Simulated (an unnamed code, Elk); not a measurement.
CaS (Fm-3m): two all-electron programs compared

```yaml
crystal:
  lattice:
    - [0.00000, 2.84300, 2.84300]
    - [2.84300, 0.00000, 2.84300]
    - [2.84300, 2.84300, 0.00000]
  atoms:
    - { symbol: Ca, position: [0.00000, 0.00000, 0.00000] }
    - { symbol: S, position: [0.50000, 0.50000, 0.50000] }
```

Cell and positions are as listed in the database, not relaxed. Both programs use LDA, scalar-relativistic bands, a 8×8×8 mesh for the density and a 16×16×16 mesh for the levels. Elk 11.2.3 with local patches: APW+lo, RKmax 7.5, extra and conduction local orbitals on the fine mesh. The unnamed code: LAPW with a basis error target of 1 meV/atom.

(1) Elk gives a gap of 2.144 eV and a least direct gap of 2.968 eV on the mesh. What does the unnamed code give?

(2) How do the interband spectra along x compare, as means of ε₂ over windows of 3 eV (independent particles; Gaussian lines of σ = 0.15 eV in the unnamed code, Lorentzian lines of half width 0.19 eV in Elk)?

(3) How do the band masses at Γ compare (mₑ, negative for holes; Cartesian directions; Elk from fits to levels on short lines; the unnamed code from band slopes)?

Results:

(1) 2.140 and 2.964 eV: differences of -4 and -4 meV.

(2) 

```tsv
window (eV)	Elk	unnamed code	unnamed code/Elk
3 to 6	5.39	5.76	1.07
6 to 9	5.73	6.04	1.06
9 to 12	1.92	1.86	0.97
12 to 15	1.03	0.99	0.96
15 to 18	0.44	0.41	0.93
18 to 21	0.16	0.13	0.80
21 to 24	0.28	0.23	0.84
24 to 27	1.69	1.87	1.10
```

Lorentzian tails move some weight between windows, most of all next to a gap or a strong peak.

(3) 

```csv
side,direction,branch from the edge,Elk,unnamed code
valence,100,3,-0.214,-0.213
valence,100,2,-1.15,-1.14
valence,100,1,-1.15,-1.14
valence,110,3,-0.241,-0.241
valence,110,2,-0.707,-0.706
valence,110,1,-1.15,-1.14
valence,111,3,-0.252,-0.252
valence,111,2,-0.81,-0.809
valence,111,1,-0.81,-0.809
```

Caveats: semilocal gaps are low, and what follows the gap (onsets, screening, light masses) shifts with it; an audit marked the listed cell as up to 0.3 per cent off later refinements; without spin-orbit coupling, bands that meet at the valence top are not the light and heavy holes of experiment.

Cost (inputs of 2 atoms): wall time, on one thread of Intel Xeon Platinum 8375C (Ice Lake) or Intel Xeon Platinum 8488C (Sapphire Rapids): LDA band structure in the unnamed code, 61 s. The times give a sense of scale. The hosts were shared, and the unnamed code was a development build.
